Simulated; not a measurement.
**PbF2: do the settings matter for the field gradients?**

Cell: a computed structure from the Materials Project (it need not be an observed phase).

```cif
data_PbF2
_symmetry_space_group_name_H-M 'Pnma'
_symmetry_Int_Tables_number 62
_cell_length_a 6.4081
_cell_length_b 3.8796
_cell_length_c 7.6638
_cell_angle_alpha 90.000
_cell_angle_beta 90.000
_cell_angle_gamma 90.000
loop_
_atom_site_label
_atom_site_type_symbol
_atom_site_symmetry_multiplicity
_atom_site_Wyckoff_symbol
_atom_site_fract_x
_atom_site_fract_y
_atom_site_fract_z
Pb Pb 4 c 0.2551 0.2500 0.8941
F5 F 4 c 0.4741 0.2500 0.1535
F9 F 4 c 0.6408 0.7500 0.4349
```

One atom of each set is listed.

Reference run. All values are calculated (DFT, PBE, plane waves and PAW, scalar-relativistic, 420 eV cutoff, Γ-centred 4×6×3 k-points, Fermi–Dirac smearing 0.02 eV), not measured.

(1) The input is changed as follows: `scf.lower_state_search`: not typed → off; `crystal.symmetry`: not typed → {detect: false}. What happens to V_zz (10²¹ V/m²) and η?

Results:

(1) 

```
site  V_zz reference  η reference  V_zz changed  η changed
  Pb           -3.65         0.60         -3.65       0.60
  F5            1.20         0.85          1.20       0.85
  F9           -2.03         0.40         -2.03       0.40
```

All printed values agree. Mixing, solver and start steer the path to self-consistency, not the state that is reached here. Without symmetry the run does more work for the same result. SCF iterations: 7 and 7.

On the reference run: Spin–orbit coupling is left out, which by the program's warning shifts gradients at and beside heavy atoms such as Pb by some per cent, and by up to a factor of two.

Of two timed runs behind this (inputs of 12 atoms), the shorter took 19 s of wall time and the longer 34 s, on one thread of Intel Xeon 6975P-C (Granite Rapids). Launch command: `dft run input.yaml --threads 1 --pin off --max-ram 2560MiB --backend cpu --events-out ev --progress --plain --runs-dir out`. The hosts were shared, and the program was a development build.
